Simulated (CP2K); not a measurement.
A run of CP2K 2026.2 is set up as follows.

File tepd_scf.inp:

```
&GLOBAL
  PROJECT tepd_scf
  RUN_TYPE ENERGY_FORCE
  PRINT_LEVEL LOW
&END GLOBAL
&FORCE_EVAL
  METHOD QS
  STRESS_TENSOR ANALYTICAL
  &DFT
    BASIS_SET_FILE_NAME BASIS_MOLOPT_UZH
    POTENTIAL_FILE_NAME POTENTIAL_UZH
    &MGRID
      CUTOFF 550
      REL_CUTOFF 60
      NGRIDS 5
    &END MGRID
    &QS
      METHOD GPW
      EPS_DEFAULT 1.0E-9
    &END QS
    &KPOINTS
      SCHEME MONKHORST-PACK 7 7 5
      GAMMA_CENTERED T
      SYMMETRY T
      SYMMETRY_BACKEND SPGLIB
    &END KPOINTS
    &SCF
      SCF_GUESS ATOMIC
      EPS_SCF 1.0E-6
      MAX_SCF 100
      ADDED_MOS 20
      CHOLESKY OFF
      EPS_EIGVAL 1.0E-7
      &DIAGONALIZATION ON
        ALGORITHM STANDARD
      &END DIAGONALIZATION
      &MIXING ON
        METHOD BROYDEN_MIXING
        ALPHA 0.4
        BETA 1.5
        NBUFFER 8
      &END MIXING
      &SMEAR ON
        METHOD FERMI_DIRAC
        ELECTRONIC_TEMPERATURE [K] 580.226
      &END SMEAR
    &END SCF
    &XC
      &XC_FUNCTIONAL
        &GGA_X_PBE
        &END GGA_X_PBE
        &GGA_C_PBE
        &END GGA_C_PBE
      &END XC_FUNCTIONAL
    &END XC
    &PRINT
      &KPOINTS ON
      &END KPOINTS
      &MULLIKEN ON
      &END MULLIKEN
      &MO ON
        ENERGIES T
        OCCUPATION_NUMBERS T
        &EACH
          QS_SCF 0
        &END EACH
        ADD_LAST NUMERIC
      &END MO
    &END PRINT
  &END DFT
  &SUBSYS
    &CELL
      A 4.1521000000 0.0000000000 0.0000000000
      B -2.0760500000 3.5958240791 0.0000000000
      C 0.0000000000 0.0000000000 5.6719000000
      PERIODIC XYZ
    &END CELL
    &COORD
      Te  2.0760500002 1.1986080262 4.2539250000
      Te  -0.0000000002 2.3972160529 1.4179750000
      Pd  0.0000000000 0.0000000000 2.8359500000
      Pd  0.0000000000 0.0000000000 0.0000000000
    &END COORD
    &KIND Te
      BASIS_SET DZVP-MOLOPT-PBE-GTH-q6
      POTENTIAL GTH-PBE-q6
    &END KIND
    &KIND Pd
      BASIS_SET DZVP-MOLOPT-PBE-GTH-q18
      POTENTIAL GTH-PBE-q18
    &END KIND
    &PRINT
      &ATOMIC_COORDINATES ON
      &END ATOMIC_COORDINATES
      &CELL ON
      &END CELL
      &SYMMETRY ON
      &END SYMMETRY
    &END PRINT
  &END SUBSYS
  &PRINT
    &FORCES ON
    &END FORCES
    &STRESS_TENSOR ON
    &END STRESS_TENSOR
  &END PRINT
&END FORCE_EVAL
```

Potentials or basis: POTENTIAL_UZH Te GTH-PBE-q6, Pd GTH-PBE-q18; DZVP-MOLOPT-PBE-GTH basis.

Run with:

```sh
$ OMP_NUM_THREADS=1 cp2k.psmp -i tepd_scf.inp -o tepd_scf.out
```

**Question.** Estimate the pressure.

**Answer.** 7.6 GPa.

**Question.** Predict the band gap on the k mesh.

**Answer.** None (metal or under the smearing width).

**Question.** Predict the Mulliken charges.

**Answer.** Te +0.47; Pd -0.47 e.

Caveat: the basis of atomic orbitals isn't converged, which shifts pressures, moduli and gaps. Spin-orbit coupling is left out, which matters for the levels of Te.

Run time: the PBE single point behind this (4 atoms in its input) took 45 s of wall time on one thread of Arm Neoverse V2. The host was shared with other jobs, which can slow a run.
